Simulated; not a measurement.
**HfTe3 (P2_1/m)**

Level of theory: DFT PBEsol, scalar-relativistic, plane waves, PAW.

Settings: cutoff 420 eV, Γ-centred mesh 6×10×4 on the computed 8-atom cell, Gaussian smearing of 0.10 eV; no spin polarisation.

The structure is relaxed at this level of theory with its symmetry kept. Whether it is the stable form of this composition wasn't checked.

It takes space group P2_1/m (No. 11, monoclinic). Conventional cell: a = 5.857 Å, b = 3.827 Å, c = 10.064 Å, α = 90.00°, β = 97.51°, γ = 90.00°. Hf (site symmetry m) has 8 Te at 2.91 to 3.15 Å as nearest neighbours. Te (site symmetry m) is surrounded by 2 Te at 2.87 to 2.99 Å and 2 Hf at 2.91 Å. Te (site symmetry m) has 4 Hf at 2.93 to 3.15 Å as nearest neighbours. Te (site symmetry m) is surrounded by 2 Te at 2.87 to 2.99 Å and 2 Hf at 2.92 Å.

```json
{"Volume per atom": "27.96 Å³", "Formation energy from the elements' standard states (uncorrected)": "-0.642 eV/atom", "Kohn–Sham band gap": "none (metal)", "Density of states at the Fermi level": "2.38 states/eV per cell", "Löwdin character within 0.5 eV of the Fermi level": "Te 5p 72 %, Hf 5d 22 %", "Bader charges (e)": "Hf (2 in the cell) 1.56, Te (2 in the cell) -0.41, Te (2 in the cell) -0.73, Te (2 in the cell) -0.42"}
```

Spin-orbit coupling is left out, which matters for the bands of heavy elements. The cell holds layers, and where no dispersion correction was added their binding is poorly described.

Cost: 1 run of about 9.2 core-minutes, on Arm Neoverse V1 (shared hosts).